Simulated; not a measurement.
# CsTiAlO₄: O-17 NMR of the central transition

Cell: a Materials Project structure (computed, not necessarily an observed phase), taken as it stands.

```xyz
14
Lattice="-2.9108 4.5810 5.0722 2.9108 -4.5810 5.0722 2.9108 4.5810 -5.0722" Properties=species:S:1:pos:R:3 pbc="T T T"
Cs    2.9108    0.0000    4.5803
Cs    0.0000    0.0000    0.4903
Ti    2.9108    2.7555    1.7098
Ti    0.0000    1.8255    6.7821
Al    0.0000    2.8577    3.3556
Al    2.9108    1.7233   -1.7166
O     1.4243   -2.1314    2.5555
O     1.4866    2.4496   -2.5167
O     1.4243    2.1314    2.5555
O     1.4866    6.7124   -2.5167
O     0.0000    2.2991    5.0394
O     2.9108    2.2819   -0.0328
O     0.0000    4.5810    3.2962
O     0.0000    0.0000    6.8514
```

Sites (sets of like atoms) are named by element and the number of their first atom in this list.

Level of theory: DFT, r2SCAN, plane waves and PAW, scalar-relativistic, 500 eV cutoff, Γ-centred 5×5×5 k-points, Fermi–Dirac smearing 0.02 eV.

O-17 has I = 5/2 and Q = -25.58 mb (Pyykkö 2018); at 9.4 T its Larmor frequency is ν₀ = 54.3 MHz. Only the quadrupole interaction is simulated: positions count from each site's isotropic chemical shift, and J coupling is left out, as are shift anisotropy and dipolar coupling, which fast spinning averages.

Problem. Give C_Q, η, the quadrupolar product P_Q = |C_Q|(1 + η²/3)^½, the second-order isotropic shift and the breadth of the pattern (fast magic-angle spinning) for each O site.

Solution. 

| site | first shell | C_Q (MHz) | η | P_Q (MHz) | δ_QIS (ppm) | breadth (kHz) |
| --- | --- | --- | --- | --- | --- | --- |
| O7 | 1 Al at 1.79 Å, 1 Ti at 1.82 Å, angle 136°; also 2 Cs at 3.29 Å | -1.35 | 0.13 | 1.36 | -3.74 | 0.451 |
| O11 | 1 Al at 1.77 Å, 1 Ti at 1.81 Å, angle 177° | -1.42 | 0.08 | 1.42 | -4.13 | 0.492 |
| O13 | 2 Al at 1.72 Å, angle 176° | -2.66 | 0.04 | 2.66 | -14.4 | 1.70 |
| O14 | 2 Ti at 1.83 Å, angle 176° | -1.11 | 0.14 | 1.12 | -2.55 | 0.308 |

δ_QIS = −(ν_Q²/30ν₀²)[I(I+1) − 3/4](1 + η²/3) × 10⁶ ppm with ν_Q = 3|C_Q|/[2I(2I−1)]; it falls as 1/B₀² in ppm, and the breadth as 1/B₀ in kHz.

At O11, O13 and O14 V_zz points along the line of its two bonds (within 4°) in each case.

The run took 2.7 min of wall time (2.7 min of CPU time) and 1.5 GiB at its peak, on 1 thread of Arm Neoverse V1 (aarch64; 8 cores open to the job, memory cap 2.5 GiB, no GPU), a shared host with a load of 0.3 a core.
